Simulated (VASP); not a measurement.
A run of VASP 6.6.1:

The input INCAR:

```
SYSTEM = Bi2Te3
ALGO = Normal
EDIFF = 1E-6
EDIFFG = -0.01
ENCUT = 600
GGA = PE
IBRION = 2
ISIF = 3
ISMEAR = 0
IVDW = 12
KPAR = 4
LASPH = .TRUE.
LATTICE_CONSTRAINTS = .TRUE. .TRUE. .FALSE.
LCHARG = .FALSE.
LREAL = .FALSE.
LWAVE = .FALSE.
NELM = 80
NSW = 90
PREC = Accurate
SIGMA = 0.03
```

KPOINTS

```
k-points
0
G
  9 9 1
  0 0 0
```

POSCAR

```
Bi2Te3
1.0
    4.3860000000      0.0000000000      0.0000000000
   -2.1930000000      3.7983874200      0.0000000000
    0.0000000000      0.0000000000     35.7187570000
Te Bi
6 4
Direct
    0.0000000000      0.0000000000      0.2519684500
    0.6666666700      0.3333333300      0.3576984800
    0.3333333300      0.6666666700      0.4634285100
    0.6666666700      0.3333333300      0.5365714900
    0.3333333300      0.6666666700      0.6423015200
    0.0000000000      0.0000000000      0.7480315500
    0.3333333300      0.6666666700      0.3007778800
    0.0000000000      0.0000000000      0.4146190900
    0.0000000000      0.0000000000      0.5853809100
    0.6666666700      0.3333333300      0.6992221200
```

Potentials or basis: VASP PAW PBE potentials, release 64 (Te, Bi_d).

Launch:

```console
$ cat potpaw_PBE.64/Te/POTCAR potpaw_PBE.64/Bi_d/POTCAR > POTCAR
$ mpirun -np 4 vasp_std > vasp.out
```

Hardware: 4 MPI ranks on Intel(R) Xeon(R) 6975P-C (Granite Rapids), with other jobs on the host.

Task: Estimate the wall time of this run.

Result: It took 9.8 min on 4 MPI ranks on Intel(R) Xeon(R) 6975P-C (Granite Rapids), with other jobs on the host, peak memory 1.1 GiB a rank. Counts: scf iterations 55, k points 12, ion steps 7.
